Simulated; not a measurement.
A 6-atom cell of BiF5 started from a crystallographic database, relaxed with r2SCAN+rVV10. Space group I4/m (No. 87), tetragonal; conventional cell a = 6.287 Å, c = 4.259 Å, 14.03 Å³ an atom. Bi is surrounded by 6 F at 1.97–2.13 Å; F is surrounded by 1 Bi at 1.97 Å; F is surrounded by 2 Bi at 2.13 Å.

```
Bi F
1.0
    -3.14367    3.14367    2.12971
     3.14367   -3.14367    2.12971
     3.14367    3.14367   -2.12971
Bi F
1 5
Direct
  0.00000 0.00000 0.00000
  0.10199 0.29551 0.39751
  0.29551 0.89801 0.19352
  0.89801 0.70449 0.60249
  0.70449 0.10199 0.80648
  0.50000 0.50000 0.00000
```

The questions ask for values computed with an electronic-structure code on this geometry. Calculated for a static, non-magnetic cell.

Given (8×8×8 mesh): PBE gives an indirect gap of 2.23 eV, from X–M (0.20 of the way from X) to Γ; the least direct gap is 2.51 eV at Γ.

(1) Estimate the gap with PBE+SOC on 8×8×8.

(2) Estimate the gap with r2SCAN on 8×8×8.

(3) Estimate the gap with DDH-PBE0 on 4×4×4.

(4) Order these levels by the gap that they give, smallest first.
A. r2SCAN
B. LDA
C. HSE06
D. PBE
E. DDH-PBE0
F. PBE0
G. Hartree-Fock

(5) How strongly does the crystal screen a field with clamped ions (PBE)?

(6) What do these levels agree on?

Results:

(1) PBE+SOC gives an indirect gap of 2.27 eV, from k = (-0.115, 0.115, 0.490) to Γ; the least direct gap is 2.54 eV at Γ. The gap differs by +0.04 eV from PBE's.

(2) The r2SCAN gap is indirect, 2.76 eV (k = (-0.115, 0.115, 0.490) to Γ), below the direct gap of 3.04 eV at Γ. The gap differs by +0.53 eV from PBE's.

(3) With DDH-PBE0 the valence top lies at X and the conduction bottom at Γ, 6.04 eV higher; the smallest vertical gap, at Γ, is 6.31 eV. The share of exact exchange is 0.362. The gap differs by +3.81 eV from PBE's.

(4) B (2.08 eV), D (2.23 eV), A (2.76 eV), C (4.11 eV), F (4.88 eV), E (6.04 eV), G (12.77 eV).

(5) The clamped-ion dielectric constant comes out as 2.73 along x and y, 2.84 along z. Born charges, averaged over directions: Bi +4.24, F -1.36 to -0.72 e.

(6) r2SCAN covers 28 % of the step from PBE to HSE06. For gaps to 0.1 eV, spin-orbit coupling (up to 0.04 eV here) can be left out. All these functionals give a gap of the same kind, indirect.

Only the levels marked +SOC include spin-orbit coupling.

Where an edge lies off the special points, it is a point of the mesh or the k point where a search put PBE's edge or least direct gap, reused for the other functionals, whose own edges may lie a little apart.

Coordinates of k points refer to the reciprocal vectors of the primitive cell of the runs.

The meshes of the hybrids are coarse, so their gaps aren't converged to the digits shown.

Timing: 11 timed runs behind this (inputs of 6 atoms) took 5 s to 1.8 min of wall time each (median 23 s), on 2 threads of AMD EPYC 7R13 (Zen 3), plus one NVIDIA H100 GPU for 5 of the runs. Among them: LDA single point, 5 s on 2 threads; PBE band structure, 6.1 s on 2 threads; r2SCAN single point, 11 s on 2 threads; PBE0 single point, 21 s on one NVIDIA H100 GPU, with 2 threads; HSE06 single point, 23 s on one NVIDIA H100 GPU, with 2 threads; r2SCAN+rVV10 relaxation, 54 s on 2 threads. Launch command of the longest: `dft run input.yaml --threads 2 --pin off --max-ram 20275MiB --backend cpu --events-out ev --progress --plain --runs-dir out`. The times give a sense of scale, and aren't a controlled comparison. The hosts were shared with other jobs. The program was a development build.
